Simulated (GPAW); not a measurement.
# TiO (P-6m2) in GPAW: further runs, part 4 of 5

GPAW 26.7.0.

**5. Eps q, PBEsol+U**

run.py reads:

```python
import numpy as np
from ase.dft.bandgap import bandgap
from ase.io import write
from ase.spacegroup import crystal
from gpaw import GPAW, PW, setup_paths
from gpaw.response.df import DielectricFunction

setup_paths.insert(0, '.')

# Ti 1e
# O 1b
atoms = crystal(['Ti', 'O'],
                basis=[[0.6666666667, 0.3333333333, 0.0],
                       [0.0, 0.0, 0.5]],
                spacegroup=187, setting=1,  # P-6m2
                cellpar=[3.031, 3.031, 3.2377, 90.0, 90.0, 120.0],
                primitive_cell=True)

calc = GPAW(mode=PW(550),
            xc='PBEsol',
            kpts={'size': (8, 8, 7), 'gamma': True},
            occupations={'name': 'fermi-dirac', 'width': 0.001},
            setups={'Ti': ':d,5.3'},
            nbands=19,
            convergence={'density': 1e-06},
            maxiter=150,
            txt='gpaw.txt')
atoms.calc = calc
energy = atoms.get_potential_energy()
calc.write('gs.gpw')
write('result.traj', atoms)
print(f'Energy: {energy:.6f} eV')
print('Fermi level:', round(calc.get_fermi_level(), 4), 'eV')
print(f'Gap: {bandgap(calc)[0]:.4f} eV, direct: {bandgap(calc, direct=True)[0]:.4f} eV')

dense = calc.fixed_density(kpts={'size': (14, 14, 11), 'gamma': True},
                           nbands=35, convergence={'bands': 29, 'eigenstates': 1e-7},
                           update_fermi_level=True, txt='dense.txt')
dense.write('dense.gpw', mode='all')

df = DielectricFunction('dense.gpw', frequencies=np.array([0.0]), hilbert=False, eta=0.001,
                        ecut=80, nbands=29, txt='df.txt')
for q_c in [[0.0714285714, 0.0714285714, 0.0909090909], [0.1428571429, 0.1428571429, 0.1818181818], [0.2142857143, 0.2142857143, 0.2727272727], [0.3571428571, 0.3571428571, 0.4545454545], [0.5714285714, 0.5714285714, 0.7272727273], [0.7142857143, 0.7142857143, 0.9090909091], [0.0, 0.0, 0.0909090909], [0.0, 0.0, 0.1818181818], [0.0, 0.0, 0.2727272727], [0.0, 0.0, 0.4545454545], [0.0, 0.0, 0.7272727273], [0.0, 0.0, 0.9090909091]]:
    e0, e = df.get_dielectric_function(xc='RPA', q_c=q_c, filename=None)
    q = np.linalg.norm(2 * np.pi * np.array(q_c) @ atoms.cell.reciprocal())
    print(q_c, f'|q| = {q:.4f} 1/A: eps {e0[0].real:.4f} without, {e[0].real:.4f} with local fields')
```

Potentials or basis: PAW data sets generated in the run's folder for this functional, pw.

On the command line:

```console
> gpaw-setup -f PBEsol O Ti
> OMP_NUM_THREADS=1 python run.py
```

gpaw.txt:

```text
__  _  _
 | _ |_)|_||  |
 |__||  | ||/\| - 26.7.0

Input parameters:
  mode=PW(ecut=550.0),
  convergence={'density': 1e-06},
  kpts=MonkhorstPack(size=(8, 8, 7), gamma=True),
  maxiter=150,
  nbands=19,
  occupations=Occupations(name='fermi-dirac', width=0.001),
  setups={'Ti': ':d,5.3'},
  xc=XC(name='PBEsol')

Diagonalizing LCAO Hamiltonian
Converting LCAO to pw mode

       O

            Ti

Atoms  # Å, Bohr magnetons
|   | symbol |        x |        y |        z |    initial magnetic moments |
|---|--------|----------|----------|----------|-----------------------------|
| 0 |     Ti | 1.515500 | 0.874974 | 0.000000 | ( 0.0000,  0.0000,  0.0000) |
| 1 |      O | 0.000000 | 0.000000 | 1.618850 | ( 0.0000,  0.0000,  0.0000) |

Unit cell  # Å
| periodic |         x |        y |        z |  lengths |     angles |
|----------|-----------|----------|----------|----------|------------|
|      yes |  3.031000 | 0.000000 | 0.000000 | 3.031000 |  90.000000 |
|      yes | -1.515500 | 2.624923 | 0.000000 | 3.031000 |  90.000000 |
|      yes |  0.000000 | 0.000000 | 3.237700 | 3.237700 | 120.000000 |

Number of symmetries: 12
Symmetry operations  # r_c * U_cc + t_c -> r_c
|    | kind |            matrix            |
|----|------|------------------------------|
|  0 |  σ   |  1, 1, 0,  0,-1, 0,  0, 0, 1 |
|  1 |  C2  |  1, 1, 0,  0,-1, 0,  0, 0,-1 |
|  2 |  E   |  1, 0, 0,  0, 1, 0,  0, 0, 1 |
|  3 |  σ   |  1, 0, 0,  0, 1, 0,  0, 0,-1 |
|  4 |  C3  |  0, 1, 0, -1,-1, 0,  0, 0, 1 |
|  5 |  S3  |  0, 1, 0, -1,-1, 0,  0, 0,-1 |
|  6 |  σ   |  0,-1, 0, -1, 0, 0,  0, 0, 1 |
|  7 |  C2  |  0,-1, 0, -1, 0, 0,  0, 0,-1 |
|  8 |  σ   | -1, 0, 0,  1, 1, 0,  0, 0, 1 |
|  9 |  C2  | -1, 0, 0,  1, 1, 0,  0, 0,-1 |
| 10 |  C3  | -1,-1, 0,  1, 0, 0,  0, 0, 1 |
| 11 |  S3  | -1,-1, 0,  1, 0, 0,  0, 0,-1 |

BZ-sampling:
  Number of BZ points: 448
  Number of IBZ points: 40

  Monkhorst-Pack size: [8, 8, 7]
  Monkhorst-Pack shift: [0.0625, 0.0625, 0.0]

K-points  # in reciprocal-cell coordinates
|     |                                coordinates |     weight |
|-----|--------------------------------------------|------------|
|   0 | (  0.00000000,   0.00000000,   0.00000000) | 0.00223214 |
|   1 | (  0.00000000,   0.00000000,   0.14285714) | 0.00446429 |
|   2 | (  0.00000000,   0.00000000,   0.28571429) | 0.00446429 |
|   3 | (  0.00000000,   0.00000000,   0.42857143) | 0.00446429 |
|   4 | (  0.12500000,   0.00000000,   0.00000000) | 0.01339286 |
|   5 | (  0.12500000,   0.00000000,   0.14285714) | 0.02678571 |
|   6 | (  0.12500000,   0.00000000,   0.28571429) | 0.02678571 |
|   7 | (  0.12500000,   0.00000000,   0.42857143) | 0.02678571 |
[... 67 lines left out ...]
    cutoffs:
      filter: 1.17  # [Å]
      core: 0.83  # [Å]
    projectors
    | kind |    occ | energy [eV] | rcut [Å] |
    |------|--------|-------------|----------|
    |   2s |  2.000 |     -23.808 |    0.688 |
    |   2p |  4.000 |      -8.972 |    0.598 |
    |    s |        |       3.404 |    0.688 |
    |    p |        |      18.239 |    0.598 |
    |    d |        |       0.000 |    0.619 |

    Using partial waves for O as LCAO basis

Reference energy: -25231.714584  # eV

eigensolver:
  PPCG
  Converge bands: occupied
  niter=2

density mixing:
  MSR1-Mixer
  Pratt-step length: 0.05
  Maximum mixing coefficient: 0.75
  Old densities: 10
  SVD Regularization: 0.005
  Good broyden scale: 1.0
  Trust region scale: 1.0
  Backstep threshold: 4.0
  History deletion threshold: 6.0
  Fourier metric: weight=20.0, sigma=0.015

occupation numbers:
  Fermi-Dirac:
    width: 0.0010  # eV

poisson solver:
  ecut: 4400.0  # eV

xc functional:
  name: PBEsol with 2 nearest neighbor stencil

convergence criteria:
- Maximum integral of absolute [dens]ity change: 1e-06 electrons / valence electron
- Maximum [total energy] change in last 3 cyles: 0.0005 eV / valence electron
- Maximum integral of absolute [eigenst]ate change: 4e-08 eV^2 / valence electron
maximum number of iterations: 150

SCF iterations
|iter     | |      energy | eigst |  dens |
|---------|-|-------------|-------|-------|
|iter:   1| |  -14.111125 | +0.04 |       |
|iter:   2| |  -13.514959 | -2.49 | -0.92 |
|iter:   3| |  -12.425577 | -1.37 | -0.98 |
|iter:   4| |  -12.451970 | -2.56 | -1.53 |
|iter:   5| |  -12.500631 | -3.36 | -1.75 |
|iter:   6| |  -12.517563 | -3.34 | -2.12 |
|iter:   7| |  -12.524152 | -4.10 | -2.56 |
|iter:   8| |  -12.529845 | -3.66 | -2.79 |
|iter:   9| |  -12.532767c| -3.70 | -3.02 |
|iter:  10| |  -12.532895c| -3.87 | -3.22 |
|iter:  11| |  -12.533053c| -4.92 | -3.67 |
|iter:  12| |  -12.533057c| -5.72 | -3.90 |
|iter:  13| |  -12.533057c| -7.90c| -4.48 |
|iter:  14| |  -12.533057c| -7.65c| -4.93 |
|iter:  15| |  -12.533057c| -8.46c| -5.72 |
|iter:  16| |  -12.533057c| -9.25c| -6.90c|

Converged in 16 steps
Energy contributions relative to reference atoms: (reference = -25231.714584)

Energy contributions:
  Kinetic:          -7.126267
  Coulomb:           2.008476
  Zero:              0.192183
  External:          0.000000
  Xc:               -7.607449
  Entropy:          -0.000000
  Spinorbit:         0.000000
  ----------------------------
  Free energy:     -12.533057
  Extrapolated:    -12.533057

dipole moment: (-1.662773, -8.891364, -10.390762)  # |e|*Ang

Fermi level: 8.479
Eigenvalues  # (at kpt = [0.000, 0.000, 0.000])
| band index |      eig [eV] | occ [0-2] |
|------------|---------------|-----------|
|          0 |       -50.747 |     2.000 |
|          1 |       -26.902 |     2.000 |
|          2 |       -26.902 |     2.000 |
|          3 |       -26.841 |     2.000 |
|          4 |       -11.256 |     2.000 |
|          5 |         3.809 |     2.000 |
[... 9 lines left out ...]
|         15 |        21.999 |     0.000 |
|         16 |        23.710 |     0.000 |
|        ... |               |           |
|         18 |        25.573 |     0.000 |

Gap: 0.428 eV
Transition (v -> c):
  (s=0, k=25, n=8, [0.38, 0.38, 0.14]) -> (s=0, k=0, n=9, [0.00, 0.00, 0.00])
Direct/indirect transitions are different
Direct gap: 0.927 eV
Transition at: (s=0, k=28, n=8, [0.50, 0.25, 0.00])
# Writing to gs.gpw (mode='')
```

stdout:

```text
Energy: -12.533057 eV
Fermi level: 8.4795 eV
Gap: 0.4278 eV, direct: 0.9273 eV
[0.0714285714, 0.0714285714, 0.0909090909] |q| = 0.3447 1/A: eps 20.0721 without, 14.3055 with local fields
[0.1428571429, 0.1428571429, 0.1818181818] |q| = 0.6894 1/A: eps 12.1954 without, 6.9691 with local fields
[0.2142857143, 0.2142857143, 0.2727272727] |q| = 1.0341 1/A: eps 7.7491 without, 4.1772 with local fields
[0.3571428571, 0.3571428571, 0.4545454545] |q| = 1.7235 1/A: eps 3.5146 without, 2.2032 with local fields
[0.5714285714, 0.5714285714, 0.7272727273] |q| = 2.7577 1/A: eps 1.6078 without, 1.3559 with local fields
[0.7142857143, 0.7142857143, 0.9090909091] |q| = 3.4471 1/A: eps 1.2709 without, 1.1853 with local fields
[0.0, 0.0, 0.0909090909] |q| = 0.1764 1/A: eps 12.1581 without, 11.4374 with local fields
[0.0, 0.0, 0.1818181818] |q| = 0.3528 1/A: eps 10.8143 without, 9.2916 with local fields
[0.0, 0.0, 0.2727272727] |q| = 0.5293 1/A: eps 9.1280 without, 7.1324 with local fields
[0.0, 0.0, 0.4545454545] |q| = 0.8821 1/A: eps 6.0136 without, 4.2527 with local fields
[0.0, 0.0, 0.7272727273] |q| = 1.4114 1/A: eps 3.1770 without, 2.4368 with local fields
[0.0, 0.0, 0.9090909091] |q| = 1.7642 1/A: eps 2.3117 without, 1.9431 with local fields
```

Wall time 4.2 min (1 thread of Arm Neoverse V2, shared host); peak memory 0.35 GiB.

What came out:

```yaml
Free_energy: -12.5331 eV
Band_gap_on_the_k_mesh: 0.43 eV, indirect (least direct gap 0.93 eV)
```

Caveat: response on these states lacks terms of the Hamiltonian; an odd mesh through Γ misses points on the zone boundary, where band edges often lie.

**6. Dielectric tensor, PBEsol+U**

run.py reads:

```python
import numpy as np
from ase.dft.bandgap import bandgap
from ase.io import write
from ase.spacegroup import crystal
from gpaw import GPAW, PW, setup_paths
from gpaw.response.df import DielectricFunction

setup_paths.insert(0, '.')

# Ti 1e
# O 1b
atoms = crystal(['Ti', 'O'],
                basis=[[0.6666666667, 0.3333333333, 0.0],
                       [0.0, 0.0, 0.5]],
                spacegroup=187, setting=1,  # P-6m2
                cellpar=[3.031, 3.031, 3.2377, 90.0, 90.0, 120.0],
                primitive_cell=True)

calc = GPAW(mode=PW(550),
            xc='PBEsol',
            kpts={'size': (8, 8, 7), 'gamma': True},
            occupations={'name': 'fermi-dirac', 'width': 0.001},
            setups={'Ti': ':d,5.3'},
            nbands=19,
            convergence={'density': 1e-06},
            maxiter=150,
            txt='gpaw.txt')
atoms.calc = calc
energy = atoms.get_potential_energy()
calc.write('gs.gpw')
write('result.traj', atoms)
print(f'Energy: {energy:.6f} eV')
print('Fermi level:', round(calc.get_fermi_level(), 4), 'eV')
print(f'Gap: {bandgap(calc)[0]:.4f} eV, direct: {bandgap(calc, direct=True)[0]:.4f} eV')

for size in [(18, 18, 15), (25, 25, 21)]:
    name = 'x'.join(str(n) for n in size)
    dense = calc.fixed_density(kpts={'size': size, 'gamma': True},
                               nbands=35, convergence={'bands': 29, 'eigenstates': 1e-7},
                               update_fermi_level=True, txt=f'dense-{name}.txt')
    dense.write(f'{name}.gpw', mode='all')
    df = DielectricFunction(f'{name}.gpw', frequencies=np.array([0.0]), hilbert=False, eta=0.001,
                            ecut=80, nbands=29, intraband=False, txt=f'df-{name}.txt')
    for xc in ['RPA', 'ALDA_X', 'LR0.3']:
        for direction in ['x', 'y', 'z', [0, 1, 1], [1, 0, 1], [1, 1, 0]]:
            e0, e = df.get_macroscopic_dielectric_constant(xc=xc, direction=direction)
            print(f'{name} {xc} {direction}: {e0:.4f} without, {e:.4f} with local fields')
```

Potentials or basis: PAW data sets generated in the run's folder for this functional, pw.

On the command line:

```console
> gpaw-setup -f PBEsol O Ti
> OMP_NUM_THREADS=1 python run.py
```

gpaw.txt:

```text
__  _  _
 | _ |_)|_||  |
 |__||  | ||/\| - 26.7.0

Input parameters:
  mode=PW(ecut=550.0),
  convergence={'density': 1e-06},
  kpts=MonkhorstPack(size=(8, 8, 7), gamma=True),
  maxiter=150,
  nbands=19,
  occupations=Occupations(name='fermi-dirac', width=0.001),
  setups={'Ti': ':d,5.3'},
  xc=XC(name='PBEsol')

Diagonalizing LCAO Hamiltonian
Converting LCAO to pw mode

       O

            Ti

Atoms  # Å, Bohr magnetons
|   | symbol |        x |        y |        z |    initial magnetic moments |
|---|--------|----------|----------|----------|-----------------------------|
| 0 |     Ti | 1.515500 | 0.874974 | 0.000000 | ( 0.0000,  0.0000,  0.0000) |
| 1 |      O | 0.000000 | 0.000000 | 1.618850 | ( 0.0000,  0.0000,  0.0000) |

Unit cell  # Å
| periodic |         x |        y |        z |  lengths |     angles |
|----------|-----------|----------|----------|----------|------------|
|      yes |  3.031000 | 0.000000 | 0.000000 | 3.031000 |  90.000000 |
|      yes | -1.515500 | 2.624923 | 0.000000 | 3.031000 |  90.000000 |
|      yes |  0.000000 | 0.000000 | 3.237700 | 3.237700 | 120.000000 |

Number of symmetries: 12
Symmetry operations  # r_c * U_cc + t_c -> r_c
|    | kind |            matrix            |
|----|------|------------------------------|
|  0 |  σ   |  1, 1, 0,  0,-1, 0,  0, 0, 1 |
|  1 |  C2  |  1, 1, 0,  0,-1, 0,  0, 0,-1 |
|  2 |  E   |  1, 0, 0,  0, 1, 0,  0, 0, 1 |
|  3 |  σ   |  1, 0, 0,  0, 1, 0,  0, 0,-1 |
|  4 |  C3  |  0, 1, 0, -1,-1, 0,  0, 0, 1 |
|  5 |  S3  |  0, 1, 0, -1,-1, 0,  0, 0,-1 |
|  6 |  σ   |  0,-1, 0, -1, 0, 0,  0, 0, 1 |
|  7 |  C2  |  0,-1, 0, -1, 0, 0,  0, 0,-1 |
|  8 |  σ   | -1, 0, 0,  1, 1, 0,  0, 0, 1 |
|  9 |  C2  | -1, 0, 0,  1, 1, 0,  0, 0,-1 |
| 10 |  C3  | -1,-1, 0,  1, 0, 0,  0, 0, 1 |
| 11 |  S3  | -1,-1, 0,  1, 0, 0,  0, 0,-1 |

BZ-sampling:
  Number of BZ points: 448
  Number of IBZ points: 40

  Monkhorst-Pack size: [8, 8, 7]
  Monkhorst-Pack shift: [0.0625, 0.0625, 0.0]

K-points  # in reciprocal-cell coordinates
|     |                                coordinates |     weight |
|-----|--------------------------------------------|------------|
|   0 | (  0.00000000,   0.00000000,   0.00000000) | 0.00223214 |
|   1 | (  0.00000000,   0.00000000,   0.14285714) | 0.00446429 |
|   2 | (  0.00000000,   0.00000000,   0.28571429) | 0.00446429 |
|   3 | (  0.00000000,   0.00000000,   0.42857143) | 0.00446429 |
|   4 | (  0.12500000,   0.00000000,   0.00000000) | 0.01339286 |
|   5 | (  0.12500000,   0.00000000,   0.14285714) | 0.02678571 |
|   6 | (  0.12500000,   0.00000000,   0.28571429) | 0.02678571 |
|   7 | (  0.12500000,   0.00000000,   0.42857143) | 0.02678571 |
|   8 | (  0.25000000,  -0.12500000,   0.00000000) | 0.01339286 |
|   9 | (  0.25000000,  -0.12500000,   0.14285714) | 0.02678571 |
| ... |                                            |            |
|  39 | (  0.50000000,   0.50000000,   0.42857143) | 0.01339286 |

Plane wave coefficients: 770
Cutoff: 550.0 eV

Spin-components: 1 (collinear spins)
Bands:           19
Projectors:      11
Spin-degeneracy: 2
Datatype:        complex128

Parallelization:
  kpt:    1
  domain: 1
  band:   1

Density:
  Valence electrons: 18.0
  Components: 1
  Grid points: [18 18 18]
  Charge: 0.0  # |e|

Potential:
  Grid points: [18 18 18]

species:
  Ti:
    name:    Titanium
    Z:       22.0
    valence: 12
    core:    10
    charge:  0.0  # [|e|]
    Hubbard: {U: 5.3,  # eV
              l: 2,
              scale: True}
    compensation charges:
      type: gauss
      rc: 0.38  # [Å]
      lmax: 2
    cutoffs:
      filter: 2.23  # [Å]
      core: 1.02  # [Å]
    projectors
    | kind |    occ | energy [eV] | rcut [Å] |
    |------|--------|-------------|----------|
    |   3s |  2.000 |     -62.441 |    1.270 |
    |   4s |  2.000 |      -4.477 |    1.270 |
    |   3p |  6.000 |     -38.776 |    1.058 |
    |   4p |  0.000 |      -1.449 |    1.058 |
    |   3d |  2.000 |      -4.275 |    1.058 |
    |    d |        |      22.937 |    1.058 |

    Using partial waves for Ti as LCAO basis

  O:
    name:    Oxygen
    Z:       8.0
    valence: 6
    core:    2
    charge:  0.0  # [|e|]
    compensation charges:
      type: gauss
      rc: 0.21  # [Å]
      lmax: 2
    cutoffs:
      filter: 1.17  # [Å]
      core: 0.83  # [Å]
    projectors
    | kind |    occ | energy [eV] | rcut [Å] |
    |------|--------|-------------|----------|
    |   2s |  2.000 |     -23.808 |    0.688 |
    |   2p |  4.000 |      -8.972 |    0.598 |
    |    s |        |       3.404 |    0.688 |
    |    p |        |      18.239 |    0.598 |
    |    d |        |       0.000 |    0.619 |

    Using partial waves for O as LCAO basis

Reference energy: -25231.714584  # eV

eigensolver:
  PPCG
  Converge bands: occupied
  niter=2

density mixing:
  MSR1-Mixer
  Pratt-step length: 0.05
  Maximum mixing coefficient: 0.75
  Old densities: 10
  SVD Regularization: 0.005
  Good broyden scale: 1.0
  Trust region scale: 1.0
  Backstep threshold: 4.0
  History deletion threshold: 6.0
  Fourier metric: weight=20.0, sigma=0.015

occupation numbers:
  Fermi-Dirac:
    width: 0.0010  # eV

poisson solver:
  ecut: 4400.0  # eV

xc functional:
  name: PBEsol with 2 nearest neighbor stencil

convergence criteria:
- Maximum integral of absolute [dens]ity change: 1e-06 electrons / valence electron
- Maximum [total energy] change in last 3 cyles: 0.0005 eV / valence electron
- Maximum integral of absolute [eigenst]ate change: 4e-08 eV^2 / valence electron
maximum number of iterations: 150

SCF iterations
|iter     | |      energy | eigst |  dens |
|---------|-|-------------|-------|-------|
|iter:   1| |  -14.111125 | +0.04 |       |
|iter:   2| |  -13.514959 | -2.49 | -0.92 |
|iter:   3| |  -12.425577 | -1.37 | -0.98 |
|iter:   4| |  -12.451970 | -2.56 | -1.53 |
|iter:   5| |  -12.500631 | -3.36 | -1.75 |
|iter:   6| |  -12.517563 | -3.34 | -2.12 |
|iter:   7| |  -12.524152 | -4.10 | -2.56 |
|iter:   8| |  -12.529845 | -3.66 | -2.79 |
|iter:   9| |  -12.532767c| -3.70 | -3.02 |
|iter:  10| |  -12.532895c| -3.87 | -3.22 |
|iter:  11| |  -12.533053c| -4.92 | -3.67 |
|iter:  12| |  -12.533057c| -5.72 | -3.90 |
|iter:  13| |  -12.533057c| -7.90c| -4.48 |
|iter:  14| |  -12.533057c| -7.65c| -4.93 |
|iter:  15| |  -12.533057c| -8.46c| -5.72 |
|iter:  16| |  -12.533057c| -9.25c| -6.90c|

Converged in 16 steps
Energy contributions relative to reference atoms: (reference = -25231.714584)

Energy contributions:
  Kinetic:          -7.126267
  Coulomb:           2.008476
  Zero:              0.192183
  External:          0.000000
  Xc:               -7.607449
  Entropy:          -0.000000
  Spinorbit:         0.000000
  ----------------------------
  Free energy:     -12.533057
  Extrapolated:    -12.533057

dipole moment: (-1.662773, -8.891364, -10.390762)  # |e|*Ang

Fermi level: 8.479
Eigenvalues  # (at kpt = [0.000, 0.000, 0.000])
| band index |      eig [eV] | occ [0-2] |
|------------|---------------|-----------|
|          0 |       -50.747 |     2.000 |
|          1 |       -26.902 |     2.000 |
|          2 |       -26.902 |     2.000 |
|          3 |       -26.841 |     2.000 |
|          4 |       -11.256 |     2.000 |
|          5 |         3.809 |     2.000 |
[... 9 lines left out ...]
|         15 |        21.999 |     0.000 |
|         16 |        23.710 |     0.000 |
|        ... |               |           |
|         18 |        25.573 |     0.000 |

Gap: 0.428 eV
Transition (v -> c):
  (s=0, k=25, n=8, [0.38, 0.38, 0.14]) -> (s=0, k=0, n=9, [0.00, 0.00, 0.00])
Direct/indirect transitions are different
Direct gap: 0.927 eV
Transition at: (s=0, k=28, n=8, [0.50, 0.25, 0.00])
# Writing to gs.gpw (mode='')
```

It took 7.6 min on 1 thread of Arm Neoverse V2, shared host; peak memory 1.1 GiB.

Results:

| Item | Value |
| --- | --- |
| Free energy | -12.5331 eV |
| Band gap on the k mesh | 0.43 eV, indirect (least direct gap 0.93 eV) |
| Electronic dielectric tensor (diagonal) | 30.56, 30.56, 11.25 |

Electronic dielectric tensor:
```
30.56  0.00  0.00
 0.00 30.56  0.00
 0.00  0.00 11.25
```

Caveat: the gap is small at this level, which inflates the dielectric constant; the long-wavelength limit can be off by several per cent where d states take part; response on these states lacks terms of the Hamiltonian; an odd mesh through Γ misses points on the zone boundary, where band edges often lie.

[end of part 4 of 5]
